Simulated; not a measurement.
CsCl: energy along a strain

CsCl, Fm-3m, a = 7.020 Å (as given, not relaxed at this level: -0.7 GPa). This isn't the usual stable structure of the compound. The program: PBEsol, PAW, 420 eV, Γ-centred 6×6×6 mesh on 2 atoms, Gaussian smearing 0.05 eV; no spin polarisation. Cell vectors (Å): 0.000 3.510 3.510; 3.510 0.000 3.510; 3.510 3.510 0.000. The cell is strained by x per cent times the pattern (1 1 0 0 0 0) in the order xx yy zz yz xz xy (engineering shears), with fractional coordinates held. y is the free energy over the start, V0 = 43.244 Å³/atom. Points with a strain past 8.5 % were computed too (3) and aren't used here.

```
x (%) y (meV/atom)
-7.50             ?
-5.00          7.68
-2.50         -3.44
 0.00          0.00
 2.50         13.48
 5.00         33.65
 7.50         58.04
```

Task: Fit y = c1 x + c2 x² + c3 x³ to the other rows, get the stiffness along the pattern, and predict the missing energy.

Result: Least squares on the rows shown. y = 3.5247 x + 0.82874 x² − 0.035779 x³. The clamped-ion stiffness p·C·p = 2 × 8.287 eV × 160.2 / 43.244 Å³ = 61 GPa (second derivative at the start, which stands under stress). At x = -7.50 the fit asked for gives 35.28 meV/atom. The run gave 39.40 meV/atom, so the fit is 4.12 meV/atom too low, 6.7 % of the span of the series, against an rms of 0.20 meV/atom on the fitted rows. The row lies outside the fitted range. With a term in x⁴ added, a fit to the same known rows predicts 38.84 meV/atom, so most of the miss is curvature that the known rows already hold.

Time and hardware: 10 of the runs behind this (PBEsol single point; inputs of 2 atoms) took 0.97 to 1.7 s of wall time each (median 1.5 s), on one thread (processor not recorded). The program was a development build.
